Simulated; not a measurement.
BN: the effect of functional

The system is BN.

```
CELL_PARAMETERS angstrom
0.00000 3.54131 2.19460
1.26810 0.00000 2.19460
1.26810 3.54131 0.00000
ATOMIC_POSITIONS crystal
N 0.66665 0.66665 0.33335
B 0.00005 0.00005 0.99995
```

Measurements of this composition are mostly on another form, of space group No. 194.

The cell isn't the ideal one: volume scaled by 1.04.

Alike in all runs:

| Property | Result |
| --- | --- |
| Program | unnamed code |
| Task | single point |
| Potentials or basis | all-electron LAPW, scalar-relativistic |
| Basis error allowed | 0.001 eV/atom |
| k mesh | 13 × 13 × 13 |
| Occupations | fermi-dirac, width 0.05 eV |
| Spin | no spin polarisation |

| functional | cutoff | gap on the mesh (eV) | pressure (GPa) |
| --- | --- | --- | --- |
| LDA | 513 eV (chosen from the basis error) | 3.68 | -12.3 |
| PBEsol | 511 eV (chosen from the basis error) | ? | ? |
| r2SCAN | 511 eV (chosen from the basis error) | 4.35 | -9.1 |

Task: What does the run with functional PBEsol give?

Result: gap on the mesh 3.77 eV; pressure -7.9 GPa.

Caveats: an odd mesh through Γ misses points on the zone boundary, where band edges often lie.

Wall time of the runs with 2 atoms in the input: PBEsol single point, 53 s; r2SCAN single point, 55 s; LDA single point, 64 s. They ran on one thread of Intel Xeon at 2.7 GHz. Each time covers all that its run computed. The hosts were shared with other jobs. The program was a development build.
